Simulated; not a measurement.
# How far is PAW off for MgSe?

```
Mg Se
1.0
     4.24942    0.00000    0.00000
    -2.12471    3.68011    0.00000
     0.00000    0.00000    6.86186
Mg Se
2 2
Cartesian
  2.1247 1.2267 3.4194
  0.0000 2.4534 6.8503
  2.1247 1.2267 6.0157
  0.0000 2.4534 2.5848
```

Atoms are numbered in the order listed.

The conventional cell has a = 4.249 Å, b = 4.249 Å, c = 6.862 Å, α = 90.00°, β = 90.00°, γ = 120.00°. Around Mg (atom 1) lie 4 Se at 2.59 to 2.60 Å. Around Se (atom 3) lie 4 Mg at 2.59 to 2.60 Å.

Structure from Materials Project entry mp-1018040 (possibly hypothetical), not relaxed further. The listed cell was then made from it by scaling, straining or moving an atom.

Methods: DFT, PBEsol, PAW with the program's default frozen-core files, scalar-relativistic; DFT, PBEsol, all-electron LAPW, scalar-relativistic.

For PAW: a Γ-centred 7×7×4 k mesh, Fermi–Dirac smearing of 0.01 eV, cutoff 420 eV, no spin polarisation; the PAW files were made with PBE, and the program remakes their frozen cores for this functional. LAPW targets a basis error of 0.5 meV/atom. The runs share mesh, smearing and spin set-up. Plane-wave (PAW) pressures include the program's estimate of the Pulay term.

Stress and pressure are positive in compression.

The change that made this cell: volume scaled by 1.02.

PAW results:

```tsv
quantity	PAW
pressure (GPa)	-1.14
stress xx (GPa)	-1.12
stress zz (GPa)	-1.18
force on Mg1, z (eV/Å)	-0.010
force on Se3, z (eV/Å)	0.010
band gap (eV)	2.435
```

Problem. What does full-potential LAPW give for the same quantities?

Solution. 
| quantity | LAPW |
| --- | --- |
| pressure (GPa) | -1.15 |
| stress xx (GPa) | -1.13 |
| stress zz (GPa) | -1.19 |
| force on Mg1, z (eV/Å) | -0.010 |
| force on Se3, z (eV/Å) | 0.010 |
| band gap (eV) | 2.435 |

Time and hardware: of two timed runs behind this (inputs of 4 atoms), the shorter took 8.5 s of wall time and the longer 60 s, on one thread of Arm Neoverse V1. Launch command: `dft run input.yaml --threads 1 --pin off --max-ram 6144MiB --backend cpu --events-out ev --progress --plain --runs-dir out`. The hosts were shared, and the program was a development build.
